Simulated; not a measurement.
# A series in volume scale on InTe

All results are calculated. Periodic Kohn-Sham DFT of a crystal at fixed atoms, scaled to volume_scale times the given cell; pressure positive in compression, energy less spherical unpolarised free atoms, largest_vzz the field gradient of largest size among the nuclei.

The cell before it is scaled or strained (space group Pm-3m, No. 221):
```
InTe
1.0
      3.6100     0.0000     0.0000
      0.0000     3.6100     0.0000
      0.0000     0.0000     3.6100
In Te
1 1
Direct
  0.00000 0.00000 0.00000
  0.50000 0.50000 0.50000
```

Settings of every row: method all-electron PAW; functional LDA; relativity scalar; k mesh 10x10x10; filling fermi-dirac; smearing width 0.05 eV; nucleus gaussian.

Atom start moment: 0 on all atoms.

Limits: no spin-orbit coupling on heavy atoms.

```csv
row,volume scale,V (Å³/atom),pressure (GPa)
1,0.94,22.112,14.354
2,0.96,22.582,12.096
3,0.98,23.052,10.063
4,0.99,23.288,9.119
5,1,23.523,8.217
6,1.01,23.758,?
7,1.02,23.993,6.534
8,1.04,24.464,5.021
9,1.06,24.934,3.681
```

Question: what pressure should row 6 give?

Worked fit of pressure. Take u = (V_r/V)^(2/3) − 1 with V_r = 23.405 Å³ an atom, which is twice the finite (Eulerian) strain; such expansions in the strain, on which the Birch-Murnaghan equation of state is built, carry the rest volume and the bulk modulus. The shown rows have u = 0.03861, 0.02415, 0.01018, 0.00335, -0.00335, -0.01641, -0.02907, -0.04131. Least squares give pressure = 8.6575 + 134.529 × u + 336.29 × u² GPa; a straight line predicts inner rows, each left out in turn, worse (root mean square 0.17 against 0.0091 GPa). The rows lie off it by 0.001, -0.007, 0.001, 0.007, 0.006, -0.006, -0.010, 0.007 (root mean square 0.0063 GPa). The withheld row has u = -0.00993, so the fit gives 8.6575 + 134.529 × (-0.00993) + 336.29 × (-0.00993)² = 7.355 GPa.

The calculation gave 7.355 GPa. The fit meets it to the printed digit.

Time and hardware: 9 timed runs behind this (inputs of 2 atoms) needed 6.6 to 12 s of wall time each (median 7.2 s), on one thread of Arm Neoverse V2. Launch command: `dft run input.yaml --threads 1 --pin off --max-ram 3072MiB --backend cpu --events-out ev --progress --plain --runs-dir out`. The hosts were shared, so the times are rough. The program was a development build.
